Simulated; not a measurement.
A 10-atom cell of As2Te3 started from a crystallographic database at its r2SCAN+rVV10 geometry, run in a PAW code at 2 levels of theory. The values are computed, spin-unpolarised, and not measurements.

The r2SCAN input:
```yaml
crystal:
  lattice:
    - [7.3001301125, -2.0121215726, 0.0186989382]
    - [7.3001301125, 2.0121215726, 0.0186989382]
    - [-0.8713327865, 0.0, 9.9348990292]
  atoms:
    - { symbol: Te, position: [0.034784883, 0.034784883, 0.288024304] }
    - { symbol: Te, position: [0.965215117, 0.965215117, 0.711975696] }
    - { symbol: Te, position: [0.7788765837, 0.7788765837, 0.336587262] }
    - { symbol: Te, position: [0.2211234163, 0.2211234163, 0.663412738] }
    - { symbol: Te, position: [0.3719309366, 0.3719309366, 0.0322166965] }
    - { symbol: Te, position: [0.6280690634, 0.6280690634, 0.9677833035] }
    - { symbol: As, position: [0.204823899, 0.204823899, 0.1415993645] }
    - { symbol: As, position: [0.795176101, 0.795176101, 0.8584006355] }
    - { symbol: As, position: [0.6179406162, 0.6179406162, 0.4395146513] }
    - { symbol: As, position: [0.3820593838, 0.3820593838, 0.5604853487] }
kpoints:
  mp_grid: { grid: [6, 6, 4] }
  band_path:
    path:
      - [0.0, 0.0, 0.0]
      - [-0.2691302198, 0.2691302198, 0.0]
      - [-0.7308697802, -0.2691302198, 0.0]
      - [-0.5, -0.5, 0.0]
      - [-0.5, -0.5, 0.5]
      - [-0.7332451823, -0.2667548177, 0.5]
      - [-0.2667548177, 0.2667548177, 0.5]
      - [0.0, 0.0, 0.5]
      - [-0.5, 0.0, 0.5]
      - [0.408854, -0.408854, 0.0]
      - [0.0, 0.0, 0.3]
    npoints: 1
hamiltonian:
  xc: r2scan
scf:
  occupations: { method: fixed }
  n_extra_bands: 6
output:
  forces: true
  stress: true
  eigenvalues: true
  write_density: true
  write_potential: true
  elf: true
  volumetric_format: npy
```

Main results, then, where recorded, the levels near the gap in eV from the Fermi energy (columns number the bands from 0), one row a point of the path (Γ, C, C₂, Y₂, M₂, D, D₂, A, L₂, C₂–Y₂ (0.61), A–Γ (0.40)):
```
Crystal: 10 atoms, lattice volume = 291.928 Å³
Symmetry: 4 space group operations
Space group: C2/m (ITA 12)
```
```
Basis set: ecut = 500 eV, 7439 PW (Γ)
k-points: 47 of 144
SCF 1 converged in 8 iterations: F = -61427.200226 eV  dr2 = 4.67e-8
Free energy (F): -61427.200226 eV
Fermi energy:    8.747005 eV
--- Forces (eV/Å), atoms counted from 1 ---
  atom   1  Te      0.02750      0.00000      0.02234
  atom   2  Te    -0.02750      0.00000    -0.02234
  atom   3  Te    -0.02845      0.00000      0.00255
  atom   4  Te      0.02845      0.00000    -0.00255
  atom   5  Te    -0.02704      0.00000    -0.01240
  atom   6  Te      0.02704      0.00000      0.01240
  atom   7  As      0.00416      0.00000    -0.00837
  atom   8  As    -0.00416      0.00000      0.00837
  atom   9  As      0.01003      0.00000    -0.03290
  atom  10  As    -0.01003      0.00000      0.03290
--- Stress (GPa, compression-positive) ---
        0.860508       0.000000      -0.029331
        0.000000       0.860941       0.000000
       -0.029331       0.000000       0.916790
  P = ⅓ Tr σ = 0.8794 GPa (8.794 kbar)
```
```tsv
band_75	band_76	band_77	band_78	band_79	band_80
-0.678	-0.533	-0.438	1.218	1.480	1.756
-1.243	-1.155	-0.346	0.922	1.829	2.078
-1.243	-1.155	-0.346	0.922	1.829	2.078
-0.801	-0.703	-0.590	0.661	0.875	1.789
-0.387	-0.328	-0.117	0.582	0.677	1.051
-0.971	-0.719	-0.702	1.201	1.243	1.593
-0.971	-0.719	-0.702	1.201	1.243	1.593
-0.431	-0.280	-0.250	0.866	0.949	1.244
-0.931	-0.887	-0.368	1.122	1.124	1.629
-0.573	-0.471	0.044	0.833	1.075	1.102
-0.364	-0.360	-0.011	0.644	1.323	1.346
```

The r2SCAN gap is indirect, 0.54 eV (C₂–Y₂ (0.61 of the way from C₂) to M₂), below the direct gap of 0.66 eV at A–Γ (0.40 of the way from A).

**Question.** In the first input these blocks are replaced (the band path and keys that only write files left aside):
```yaml
kpoints:
  mp_grid: { grid: [4, 4, 2] }
hamiltonian:
  xc: hse06
```
What comes out?

**Answer.**
```
Basis set: ecut = 420 eV, 5709 PW (Γ)
k-points: 14 of 32
SCF 1 stopped early in 6 iterations: F = -61304.379008 eV  dr2 = 2.32e-5
Exchange kernel: α = 0.2500, screened, ω = 0.2079 Å⁻¹, Wigner–Seitz truncation, v(0) = 1042.4874 eV·Å³, q-mesh 4×4×2
SCF 2 stopped early in 9 iterations: F = -61334.861003 eV  dr2 = 1.19e-5
hybrid outer 1: dexx = +4.537e-2 eV, tail = 5.17e-4 eV
SCF 3 converged in 8 iterations: F = -61334.861543 eV  dr2 = 1.72e-9
hybrid outer 2: dexx = +3.448e-6 eV, tail = 1.38e-7 eV, Δε = 2.23e-3 eV, ΔF = 8.84e-3 eV/Å
SCF 4 converged in 2 iterations: F = -61334.861543 eV  dr2 = 1.26e-9
hybrid outer 3: dexx = +3.452e-9 eV, tail = 2.77e-9 eV, Δε = 6.55e-5 eV, ΔF = 3.36e-4 eV/Å
Free energy (F): -61334.861543 eV
Fermi energy:    8.544816 eV
--- Forces (eV/Å), atoms counted from 1 ---
  atom   1  Te      0.16288      0.00000      0.13300
  atom   2  Te    -0.16288      0.00000    -0.13300
  atom   3  Te    -0.14971      0.00000      0.02326
  atom   4  Te      0.14971      0.00000    -0.02326
  atom   5  Te    -0.19576      0.00000    -0.10163
  atom   6  Te      0.19576      0.00000      0.10163
  atom   7  As      0.03200      0.00000    -0.09387
  atom   8  As    -0.03200      0.00000      0.09387
  atom   9  As      0.03262      0.00000    -0.15414
  atom  10  As    -0.03262      0.00000      0.15414
--- Stress (GPa, compression-positive) ---
       -0.364944       0.000000      -0.256761
        0.000000      -0.454693       0.000000
       -0.256761       0.000000      -0.121839
  P = ⅓ Tr σ = -0.3138 GPa (-3.138 kbar)
```
```tsv
band_75	band_76	band_77	band_78	band_79	band_80
-0.628	-0.476	-0.386	1.549	1.778	2.175
-1.265	-1.149	-0.321	1.254	2.194	2.506
-1.265	-1.149	-0.321	1.254	2.194	2.506
-0.778	-0.658	-0.549	0.987	1.201	2.132
-0.337	-0.276	-0.055	0.879	0.997	1.422
-0.983	-0.697	-0.672	1.539	1.564	1.951
-0.983	-0.697	-0.672	1.539	1.564	1.951
-0.351	-0.226	-0.224	1.170	1.270	1.619
-0.921	-0.865	-0.342	1.446	1.450	2.021
-0.540	-0.412	0.111	1.162	1.408	1.441
-0.333	-0.307	0.061	0.943	1.675	1.731
```
The HSE06 gap is indirect, 0.77 eV (C₂–Y₂ (0.61 of the way from C₂) to M₂), below the direct gap of 0.88 eV at A–Γ (0.40 of the way from A). The mean stress, -0.3 GPa, is small, and the program warns that its thresholds are loose for a hybrid's stress.

Small level splittings and stresses of the hybrids carry the error of their coarser meshes.

Totals of different functionals can't be compared.

Spin-orbit coupling is left out, which matters wherever the heavy atoms make up the band edges.

The meshes of the hybrids are coarse, so their gaps aren't converged to the digits shown.

Timing: 5 timed runs behind this (inputs of 10 atoms) took 21 s to 5.7 min of wall time each (median 50 s), on 4 threads of Intel Xeon Platinum 8488C (Sapphire Rapids). Among them: r2SCAN single point, 30 s; r2SCAN+rVV10 relaxation, 4.3 min; HSE06 single point, 5.7 min. Launch command: `dft run input.yaml --threads 4 --pin off --max-ram 7372MiB --backend cpu --events-out ev --progress --plain --runs-dir out`. This isn't a like-for-like benchmark. The hosts were shared with other jobs. The program was a development build.
